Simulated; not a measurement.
Two inputs for LuPO₄

Cell: a COD entry (listed for 673 K), atoms as given.

Space group I4_1/amd:1 (No. 141); a = 6.8050, c = 5.9725 Å.

```
site  Wyckoff  site symmetry       x       y       z
  Lu       4a           -4m2  0.0000  0.5000  0.2500
   P       4b           -4m2  0.0000  0.0000  0.5000
   O      16h            .m.  0.0000  0.1775  0.3424
```

One atom of each set is listed; the run and its k-mesh use a cell of 12 atoms with edges of 5.66, 5.66, 5.66 Å.

Reference run. Computed with an electronic-structure code: DFT, PBE, plane waves and PAW, scalar-relativistic, 420 eV cutoff, Γ-centred 5×5×5 k-points, Fermi–Dirac smearing 0.02 eV.

Question: The input is changed as follows: `hamiltonian.xc`: pbe → revpbe. What happens to V_zz (10²¹ V/m²) and η?

Answer: 

| site | V_zz reference | η reference | V_zz changed | η changed |
| --- | --- | --- | --- | --- |
| Lu | -1.72 | 0.00 | -1.89 | 0.00 |
| P | -0.32 | 0.00 | -0.32 | 0.00 |
| O | 8.76 | 0.29 | 8.84 | 0.29 |

The largest change of V_zz is on Lu, from -1.72 to -1.89. In per cent, |V_zz| changes by +10 on Lu, +1 on O (all sites that start above 0.5). Its pressure is 10 GPa, against 6 GPa in the reference run. SCF iterations: 8 and 8.

On the reference run: At this cell the PBE pressure is 6 GPa, so with PBE the cell would grow if it were relaxed. The largest force is 1.1 eV/Å, so the atoms aren't at the calculated equilibrium and relaxing them would move these values. Without spin–orbit coupling the gradients at and beside Lu can be off by some per cent, at some sites by more.

Timing: of two timed runs behind this (inputs of 12 atoms), the shorter took 21 s of wall time and the longer 23 s, on one thread of Arm Neoverse V1. Launch command: `dft run input.yaml --threads 1 --pin off --max-ram 2560MiB --backend cpu --events-out ev --progress --plain --runs-dir out`. The hosts were shared, so the times are rough. The program was a development build.
